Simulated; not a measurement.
Crystal: PbBrF.

```
Pb Br F
1.0
     4.18000    0.00000    0.00000
     0.00000    4.18000    0.00000
     0.00000    0.00000    7.59000
Pb Br F
2 2 2
Direct
  0.50000 0.00000 0.80500
  0.00000 0.50000 0.19500
  0.50000 0.00000 0.35000
  0.00000 0.50000 0.65000
  0.00000 0.00000 0.00000
  0.50000 0.50000 0.00000
```

* Program: an electronic-structure code
* Task: single point
* Functional: PBE
* Potentials or basis: built-in PAW
* Cutoff: 420 eV (not typed: the program's choice for these potentials)
* k mesh: 7 × 7 × 4
* Occupations: fermi-dirac, width 0.05 eV
* Spin: no spin polarisation

On this cell: pressure 2.3 GPa; largest force 0.102 eV/Å; band gap on the k mesh 2.60 eV, direct.

The same run follows on a disturbed copy (atoms moved at random, drawn with an rms of 0.05 Å):

```xyz
6
Lattice="4.1800 0.0000 0.0000 0.0000 4.1800 0.0000 0.0000 0.0000 7.5900" Properties=species:S:1:pos:R:3 pbc="T T T"
Pb    2.0723   -0.0095    6.1235
Pb    0.0017    2.0865    1.5040
Br    2.1437   -0.0220    2.6284
Br    0.0313    2.0691    4.9756
F    -0.0546    0.0237    0.0019
F     2.0995    2.0916    0.0306
```

Problem. What changes?

Solution. The energy moves by +4.0 meV/atom; pressure 2.4 GPa; largest force 0.272 eV/Å; band gap on the k mesh 2.59 eV, direct.

Forces on the atoms (eV/Å):
```
Pb   0.036  0.012  0.099
Pb  -0.003 -0.010 -0.109
Br  -0.097  0.048  0.249
Br  -0.073  0.031 -0.208
F    0.185 -0.081  0.030
F   -0.047  0.000 -0.061
```

Stress tensor (GPa, compression positive):
```
 2.48 -0.02 -0.04
-0.02  2.48  0.00
-0.04  0.00  2.32
```

Caveats: odd divisions of the mesh miss points on the zone boundary, where band edges often lie, so the gap on the mesh can be too wide; spin-orbit coupling is left out, which as a rule narrows the gap of such compounds by several tenths of an eV.

A k mesh can miss the band edges.

Time and hardware: of two timed runs behind this (PBE single point; inputs of 6 atoms), the shorter took 4.4 s of wall time and the longer 23 s, on 2 threads of Arm Neoverse V1. Launch command: `dft run input.yaml --threads 2 --pin off --max-ram 5120MiB --backend cpu --events-out ev --progress --plain --runs-dir out`. The hosts were shared with other jobs. The program was a development build.
